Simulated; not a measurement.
Debugging an all-electron equation of state of BP, space group F-43m (unnamed code through its Python package).

The script, `eos_lapw_bp.py`:
```python
"""E(V) of BP on LAPW."""

import dft as az
from ase.eos import EquationOfState
from ase.units import GPa
import numpy as np

vectors0 = np.array([
    [0.0, 2.269, 2.269],
    [2.269, 0.0, 2.269],
    [2.269, 2.269, 0.0],
])
sites = [
    ("B", (0.0, 0.0, 0.0)),
    ("P", (0.25, 0.25, 0.25)),
]


def on_lattice(cell):
    crystal = az.Crystal(lattice=az.Lattice.of(cell))
    for symbol, position in sites:
        crystal = crystal.atom(symbol, position)
    return crystal


def main() -> None:
    volumes, energies = [], []
    for scale in np.linspace(0.94, 1.06, 5):
        cell = vectors0 * scale ** (1 / 3)
        model = (
            on_lattice(cell).calculation()
            .functional("lda")
            .occupations(az.OccupationsMethod.FIXED)
            .kpoints(8, 8, 8)
            .pseudopotentials("all_electron", lapw=True)
        )
        report = model.run().report()
        volumes.append(abs(np.linalg.det(cell)) / len(sites))
        energies.append(report["free_energy_ev"] / len(sites))
        print(f"{scale:.3f} {volumes[-1]:9.4f} A^3/atom {energies[-1]:16.5f} eV/atom  (estimated basis error {1000 * report['lapw_basis_errors']['total_ev_per_atom']:.2f} meV/atom)")
    v0, e0, bulk = EquationOfState(volumes, energies, eos="birchmurnaghan").fit()
    print(f"V0 = {v0:.4f} A^3/atom, B0 = {bulk / GPa:.1f} GPa")


if __name__ == "__main__":
    main()
```

```console
$ python eos_lapw_bp.py
Traceback (most recent call last):
  File "eos_lapw_bp.py", line 46, in <module>
    main()
    ~~~~^^
  File "eos_lapw_bp.py", line 37, in main
    report = model.run().report()
TypeError: 'dict' object is not callable
```

Find the fault and give the corrected script.

The fault: report is a dict, not a method. The correction:

The script, `eos_lapw_bp.py`:
```python
"""E(V) of BP on LAPW."""

import dft as az
from ase.eos import EquationOfState
from ase.units import GPa
import numpy as np

vectors0 = np.array([
    [0.0, 2.269, 2.269],
    [2.269, 0.0, 2.269],
    [2.269, 2.269, 0.0],
])
sites = [
    ("B", (0.0, 0.0, 0.0)),
    ("P", (0.25, 0.25, 0.25)),
]


def on_lattice(cell):
    crystal = az.Crystal(lattice=az.Lattice.of(cell))
    for symbol, position in sites:
        crystal = crystal.atom(symbol, position)
    return crystal


def main() -> None:
    volumes, energies = [], []
    for scale in np.linspace(0.94, 1.06, 5):
        cell = vectors0 * scale ** (1 / 3)
        model = (
            on_lattice(cell).calculation()
            .functional("lda")
            .occupations(az.OccupationsMethod.FIXED)
            .kpoints(8, 8, 8)
            .pseudopotentials("all_electron", lapw=True)
        )
        report = model.run().report
        volumes.append(abs(np.linalg.det(cell)) / len(sites))
        energies.append(report["free_energy_ev"] / len(sites))
        print(f"{scale:.3f} {volumes[-1]:9.4f} A^3/atom {energies[-1]:16.5f} eV/atom  (estimated basis error {1000 * report['lapw_basis_errors']['total_ev_per_atom']:.2f} meV/atom)")
    v0, e0, bulk = EquationOfState(volumes, energies, eos="birchmurnaghan").fit()
    print(f"V0 = {v0:.4f} A^3/atom, B0 = {bulk / GPa:.1f} GPa")


if __name__ == "__main__":
    main()
```

With that change:

Output of `python eos_lapw_bp.py`:
```text
0.940   10.9807 A^3/atom      -4975.15520 eV/atom  (estimated basis error 0.14 meV/atom)
0.970   11.3312 A^3/atom      -4975.16097 eV/atom  (estimated basis error 0.14 meV/atom)
1.000   11.6816 A^3/atom      -4975.15489 eV/atom  (estimated basis error 0.14 meV/atom)
1.030   12.0321 A^3/atom      -4975.13858 eV/atom  (estimated basis error 0.15 meV/atom)
1.060   12.3825 A^3/atom      -4975.11344 eV/atom  (estimated basis error 0.14 meV/atom)
V0 = 11.3179 A^3/atom, B0 = 175.7 GPa
```

What to keep in mind:
- All-electron totals depend on functional, relativistic treatment and basis; only differences at equal settings carry meaning.
- The starting cell is as deposited in a crystallographic database; the results hold for this polymorph, which needn't be the stable one.
- The whole script took 19 s on 1 thread of Arm Neoverse V2, on a shared host, peak memory 0.31 GiB.
